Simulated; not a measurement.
NaMgF3:

```
CELL_PARAMETERS angstrom
3.95084 0.00000 0.00000
0.00000 3.95084 0.00000
0.00000 0.00000 3.95084
ATOMIC_POSITIONS crystal
Mg 0.50000 0.50000 0.50000
Na 0.00000 0.00000 0.00000
F 0.00000 0.50000 0.50000
F 0.50000 0.00000 0.50000
F 0.50000 0.50000 0.00000
```

The cell comes from a database or a generator and needn't be the stable form of this composition.

- Program: an electronic-structure code
- Task: relaxation of cell and atoms
- Functional: r2SCAN
- Potentials or basis: built-in PAW
- Cutoff: 500 eV (not typed: the program's choice for these potentials)
- k mesh: 7 × 7 × 7
- Occupations: fermi-dirac, width 0.05 eV
- Spin: no spin polarisation

At the start: volume 12.33 Å³/atom.

Where does the relaxation end?

It ends after 5 steps and the volume is 11.74 Å³/atom (-4.8 %); space group Pm-3m (No. 221, to 0.05 Å).

Step by step:
| step | energy change (eV) | largest force (eV/Å) | volume (Å³) |
| --- | --- | --- | --- |
| 1 | 0.0000 | 0.0000 | 61.67 |
| 2 | -0.0216 | 0.0000 | 60.50 |
| 3 | -0.0356 | 0.0000 | 58.55 |
| 4 | -0.0356 | 0.0000 | 58.71 |
| 5 | -0.0329 | 0.0000 | 58.71 |

Final structure:
```
Mg Na F
1.0
     3.88665    0.00000    0.00000
     0.00000    3.88665    0.00000
     0.00000    0.00000    3.88665
Mg Na F
1 1 3
Direct
  0.50000 0.50000 0.50000
  0.00000 0.00000 0.00000
  0.00000 0.50000 0.50000
  0.50000 0.00000 0.50000
  0.50000 0.50000 0.00000
```

Caveat: the plane-wave basis is chosen anew once the cell has moved, so the energies of steps on either side of that aren't comparable; the PAW data sets come from PBE, with cores solved anew for the run's functional, which leaves a small shift of forces and pressure.

Time and hardware: the r2SCAN cell relaxation behind this (5 atoms in its input) took 51 s of wall time on 2 threads of Intel Xeon at 2.5 GHz (Skylake/Cascade Lake), with a peak memory of 0.48 GiB. Launch command: `dft run input.yaml --threads 2 --pin off --max-ram 5632MiB --backend cpu --events-out ev --progress --plain --runs-dir out`. The host was shared, and the program was a development build.
